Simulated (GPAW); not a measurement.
# InAs (P6_3mc) in GPAW: notebook, part 2 of 2

GPAW 26.7.0. The steps go on from the part before.

**3. Band structure, LDA, spin-orbit coupling, no magnetisation**

run.py reads:

```python
import numpy as np
from ase.dft.bandgap import bandgap
from ase.io import read, write
from ase.units import GPa
from gpaw import GPAW, PW
from gpaw.spinorbit import soc_eigenstates

atoms = read('InAs.cif')

calc = GPAW(mode=PW(600),
            xc='LDA',
            kpts={'size': (5, 5, 3), 'gamma': True},
            occupations={'name': 'fermi-dirac', 'width': 0.05},
            nbands=31,
            convergence={'density': 1e-05, 'energy': 1e-05},
            maxiter=150,
            txt='gpaw.txt')
atoms.calc = calc
energy = atoms.get_potential_energy()
forces = atoms.get_forces()
stress = atoms.get_stress()
calc.write('gs.gpw')
write('result.traj', atoms)
print(f'Energy: {energy:.6f} eV')
print('Forces (eV/A):')
print(forces.round(4))
print('Stress (GPa):', (stress / GPa).round(3))
print('Fermi level:', round(calc.get_fermi_level(), 4), 'eV')
print(f'Gap: {bandgap(calc)[0]:.4f} eV, direct: {bandgap(calc, direct=True)[0]:.4f} eV')

path = atoms.cell.bandpath('GMKGALHA,LM,KH', npoints=60, eps=1e-4)
bs_calc = calc.fixed_density(kpts=path, symmetry='off', nbands=52,
                             convergence={'bands': 'CBM+6.0', 'eigenstates': 1e-6}, txt='bands.txt')
bs = bs_calc.band_structure()
bs.write('bs.json')
print(f'Gap on the path: {bandgap(bs_calc)[0]:.4f} eV')

soc = soc_eigenstates(bs_calc, theta=0, phi=0)
np.savetxt('soc_bands.dat', soc.eigenvalues(), fmt='%.4f')
mesh = soc_eigenstates('gs.gpw', theta=0, phi=0)
np.savetxt('soc_mesh.dat', mesh.eigenvalues(), fmt='%.4f')
print('Fermi level with spin-orbit coupling:', round(mesh.fermi_level, 4), 'eV')
```

InAs.cif reads:

```cif
data_InAs
_cell_length_a 4.31139970
_cell_length_b 4.31139970
_cell_length_c 7.08878558
_cell_angle_alpha 90.00000000
_cell_angle_beta 90.00000000
_cell_angle_gamma 120.00000000
_space_group_name_H-M_alt 'P6_3mc'
_space_group_name_Hall 'P 6c -2c'
_space_group_IT_number 186
loop_
_space_group_symop_operation_xyz
'x,y,z'
'x-y,x,z+1/2'
'-y,x-y,z'
'-x,-y,z+1/2'
'-x+y,-x,z'
'y,-x+y,z+1/2'
'y,x,z+1/2'
'x,x-y,z'
'x-y,-y,z+1/2'
'-y,-x,z'
'-x,-x+y,z+1/2'
'-x+y,y,z'
loop_
_atom_site_label
_atom_site_type_symbol
_atom_site_symmetry_multiplicity
_atom_site_Wyckoff_symbol
_atom_site_fract_x
_atom_site_fract_y
_atom_site_fract_z
_atom_site_occupancy
In1 In 2 b 0.3333333333 0.6666666667 0.0005881400 1
As1 As 2 b 0.3333333333 0.6666666667 0.3749118600 1
```

Potentials or basis: the program's PAW data sets (release 1.2.1) made for this functional, pw.

Run with:

```
> OMP_NUM_THREADS=1 python run.py
```

gpaw.txt:

```text
__  _  _
 | _ |_)|_||  |
 |__||  | ||/\| - 26.7.0

Input parameters:
  mode=PW(ecut=600.0),
  convergence={'density': 1e-05, 'energy': 1e-05},
  kpts=MonkhorstPack(size=(5, 5, 3), gamma=True),
  maxiter=150,
  nbands=31,
  occupations=Occupations(name='fermi-dirac', width=0.05),
  xc=XC(name='LDA')

Diagonalizing LCAO Hamiltonian
Converting LCAO to pw mode

            As

        As  In

        In

Atoms  # Å, Bohr magnetons
|   | symbol |         x |        y |        z |    initial magnetic moments |
|---|--------|-----------|----------|----------|-----------------------------|
| 0 |     In | -0.000000 | 2.489188 | 0.004169 | ( 0.0000,  0.0000,  0.0000) |
| 1 |     In |  2.155700 | 1.244594 | 3.548562 | ( 0.0000,  0.0000,  0.0000) |
| 2 |     As | -0.000000 | 2.489188 | 2.657670 | ( 0.0000,  0.0000,  0.0000) |
| 3 |     As |  2.155700 | 1.244594 | 6.202063 | ( 0.0000,  0.0000,  0.0000) |

Unit cell  # Å
| periodic |         x |        y |        z |  lengths |     angles |
|----------|-----------|----------|----------|----------|------------|
|      yes |  4.311400 | 0.000000 | 0.000000 | 4.311400 |  90.000000 |
|      yes | -2.155700 | 3.733782 | 0.000000 | 4.311400 |  90.000000 |
|      yes |  0.000000 | 0.000000 | 7.088786 | 7.088786 | 120.000000 |

Number of symmetries: 6
Symmetry operations  # r_c * U_cc + t_c -> r_c
|   | kind |            matrix            |
|---|------|------------------------------|
| 0 |  σ   |  1, 1, 0,  0,-1, 0,  0, 0, 1 |
| 1 |  E   |  1, 0, 0,  0, 1, 0,  0, 0, 1 |
| 2 |  C3  |  0, 1, 0, -1,-1, 0,  0, 0, 1 |
| 3 |  σ   |  0,-1, 0, -1, 0, 0,  0, 0, 1 |
| 4 |  σ   | -1, 0, 0,  1, 1, 0,  0, 0, 1 |
| 5 |  C3  | -1,-1, 0,  1, 0, 0,  0, 0, 1 |

BZ-sampling:
  Number of BZ points: 75
  Number of IBZ points: 12

  Monkhorst-Pack size: [5, 5, 3]
  Monkhorst-Pack shift: [0, 0, 0]

K-points  # in reciprocal-cell coordinates
|     |                                coordinates |     weight |
|-----|--------------------------------------------|------------|
|   0 | (  0.00000000,   0.00000000,   0.00000000) | 0.01333333 |
|   1 | (  0.00000000,   0.00000000,   0.33333333) | 0.02666667 |
|   2 | (  0.20000000,   0.00000000,  -0.33333333) | 0.08000000 |
|   3 | (  0.20000000,   0.00000000,   0.00000000) | 0.08000000 |
|   4 | (  0.20000000,   0.00000000,   0.33333333) | 0.08000000 |
|   5 | (  0.40000000,  -0.20000000,   0.00000000) | 0.08000000 |
|   6 | (  0.40000000,  -0.20000000,   0.33333333) | 0.16000000 |
|   7 | (  0.40000000,   0.00000000,  -0.33333333) | 0.08000000 |
|   8 | (  0.40000000,   0.00000000,   0.00000000) | 0.08000000 |
|   9 | (  0.40000000,   0.00000000,   0.33333333) | 0.08000000 |
| ... |                                            |            |
|  11 | (  0.40000000,   0.40000000,   0.33333333) | 0.16000000 |

Plane wave coefficients: 3823
Cutoff: 600.0 eV

Spin-components: 1 (collinear spins)
Bands:           31
Projectors:      22
Spin-degeneracy: 2
Datatype:        complex128

Density:
  Valence electrons: 36.0
  Components: 1
  Grid points: [25 25 42]
  Charge: 0.0  # |e|

Potential:
  Grid points: [25 25 42]

species:
  In:
    name:    Indium
    Z:       49.0
    valence: 13
    core:    36
    charge:  0.0  # [|e|]
    compensation charges:
      type: gauss
      rc: 0.36  # [Å]
      lmax: 2
    cutoffs:
      filter: 2.09  # [Å]
      core: 2.48  # [Å]
    projectors
    | kind |    occ | energy [eV] | rcut [Å] |
    |------|--------|-------------|----------|
    |   5s |  2.000 |      -8.474 |    1.185 |
    |   5p |  1.000 |      -2.700 |    1.244 |
    |   4d | 10.000 |     -18.723 |    1.148 |
    |    s |        |      18.738 |    1.185 |
    |    p |        |      24.512 |    1.244 |
    |    d |        |       8.489 |    1.148 |

    Using partial waves for In as LCAO basis

  As:
    name:    Arsenic
    Z:       33.0
    valence: 5
    core:    28
    charge:  0.0  # [|e|]
    compensation charges:
      type: gauss
      rc: 0.33  # [Å]
      lmax: 2
    cutoffs:
      filter: 1.87  # [Å]
      core: 2.96  # [Å]
    projectors
    | kind |    occ | energy [eV] | rcut [Å] |
    |------|--------|-------------|----------|
    |   4s |  2.000 |     -14.691 |    1.058 |
    |   4p |  3.000 |      -5.342 |    1.058 |
    |    s |        |      12.520 |    1.058 |
    |    p |        |      21.869 |    1.058 |
    |    d |        |       0.000 |    1.058 |

    Using partial waves for As as LCAO basis

Reference energy: -442508.396491  # eV

eigensolver:
  PPCG
  Converge bands: occupied
  niter=2

density mixing:
  MSR1-Mixer
  Pratt-step length: 0.05
  Maximum mixing coefficient: 0.75
  Old densities: 10
  SVD Regularization: 0.005
  Good broyden scale: 1.0
  Trust region scale: 1.0
  Backstep threshold: 4.0
  History deletion threshold: 6.0
  Fourier metric: weight=20.0, sigma=0.015

occupation numbers:
  Fermi-Dirac:
    width: 0.0500  # eV

poisson solver:
  ecut: 4800.0  # eV

xc functional:
  name: None

convergence criteria:
- Maximum integral of absolute [dens]ity change: 1e-05 electrons / valence electron
- Maximum [total energy] change in last 3 cyles: 1e-05 eV / valence electron
- Maximum integral of absolute [eigenst]ate change: 4e-08 eV^2 / valence electron
maximum number of iterations: 150

SCF iterations
|iter     | |      energy | eigst |  dens |
|---------|-|-------------|-------|-------|
|iter:   1| |  -18.928026 | -0.30 |       |
|iter:   2| |  -18.834208 | -2.29 | -1.19 |
|iter:   3| |  -18.437743 | -1.91 | -1.23 |
|iter:   4| |  -18.429650 | -3.42 | -1.81 |
|iter:   5| |  -18.428784 | -4.14 | -2.38 |
|iter:   6| |  -18.428812 | -5.60 | -3.10 |
|iter:   7| |  -18.428815c| -6.54 | -3.62 |
|iter:   8| |  -18.428815c| -7.61c| -4.40 |
|iter:   9| |  -18.428815c| -7.90c| -4.92 |
|iter:  10| |  -18.428815c| -8.46c| -5.34c|

Converged in 10 steps
Energy contributions relative to reference atoms: (reference = -442508.396491)

Energy contributions:
  Kinetic:          41.035413
  Coulomb:         -38.546738
  Zero:              0.234206
  External:          0.000000
  Xc:              -21.150531
  Entropy:          -0.002328
  Spinorbit:         0.000000
  ----------------------------
  Free energy:     -18.429979
  Extrapolated:    -18.428815

dipole moment: (-0.000005, -0.000010, -20.293130)  # |e|*Ang

Fermi level: 4.286
Eigenvalues  # (at kpt = [0.000, 0.000, 0.000])
| band index |      eig [eV] | occ [0-2] |
|------------|---------------|-----------|
|          0 |       -10.089 |     2.000 |
|        ... |               |           |
|         11 |        -6.127 |     2.000 |
|         12 |        -1.476 |     2.000 |
|         13 |         3.251 |     2.000 |
|         14 |         3.251 |     2.000 |
|         15 |         3.698 |     2.000 |
|         16 |         4.169 |     1.826 |
[... 8 lines left out ...]
|         25 |        11.183 |     0.000 |
|         26 |        11.624 |     0.000 |
|        ... |               |           |
|         30 |        13.476 |     0.000 |

No gap
No difference between direct/indirect transitions

Forces  # eV/Ang
|        x |        y |        z |
|----------|----------|----------|
|  0.00000 | -0.00000 |  0.01329 |  # In   0
|  0.00000 |  0.00000 |  0.01335 |  # In   1
|  0.00000 |  0.00000 | -0.01327 |  # As   2
| -0.00000 |  0.00000 | -0.01338 |  # As   3

Stress tensor  # eV/Ang^3
|         x |         y |         z |
|-----------|-----------|-----------|
|  0.014502 | -0.000000 | -0.000000 |
| -0.000000 |  0.014502 | -0.000000 |
| -0.000000 | -0.000000 |  0.015740 |

# Writing to gs.gpw (mode='')
```

Results:

```
Free energy             : -18.4300 eV
Pressure                : -2.4 GPa
Largest force           : 0.013 eV/Å
Band gap on the k mesh  : 0.06 eV, direct
Band gap along the path : 0.05 eV, indirect (least direct gap 0.06 eV)
```

Forces in eV/Å, atoms in the order of the input:
```
In   0.000  0.000  0.013
In   0.000  0.000  0.013
As   0.000  0.000 -0.013
As   0.000  0.000 -0.013
```

Levels at the corners of the path, in eV from the valence-band top:
```tsv
point	band 32	band 33	band 34	band 35	band 36	band 37	band 38	band 39	band 40	band 41
Γ	-0.65	-0.37	-0.37	-0.01	-0.01	0.05	0.05	0.42	0.42	3.28
M	-2.37	-2.02	-2.02	-1.07	-1.07	1.40	1.40	1.81	1.81	3.43
K	-2.60	-2.60	-2.59	-2.31	-2.31	2.36	2.36	3.65	3.87	3.89
Γ	-0.65	-0.37	-0.37	-0.01	-0.01	0.05	0.05	0.42	0.42	3.28
A	-0.78	-0.52	-0.52	-0.52	-0.52	0.96	0.96	0.96	0.96	4.06
L	-1.95	-1.79	-1.79	-1.79	-1.79	1.15	1.15	1.15	1.15	2.96
H	-3.21	-1.57	-1.57	-1.51	-1.51	1.84	1.84	1.93	1.93	4.32
A	-0.78	-0.52	-0.52	-0.52	-0.52	0.96	0.96	0.96	0.96	4.06
L	-1.95	-1.79	-1.79	-1.79	-1.79	1.15	1.15	1.15	1.15	2.96
M	-2.37	-2.02	-2.02	-1.07	-1.07	1.40	1.40	1.81	1.81	3.43
K	-2.60	-2.60	-2.59	-2.31	-2.31	2.36	2.36	3.65	3.87	3.89
H	-3.21	-1.57	-1.57	-1.51	-1.51	1.84	1.84	1.93	1.93	4.32
```

Caveat: spin-orbit coupling was added after a scalar SCF, so levels and gaps hold it while energy, forces, pressure and moments don't; this program's spin-orbit splittings come out too wide for heavy elements.
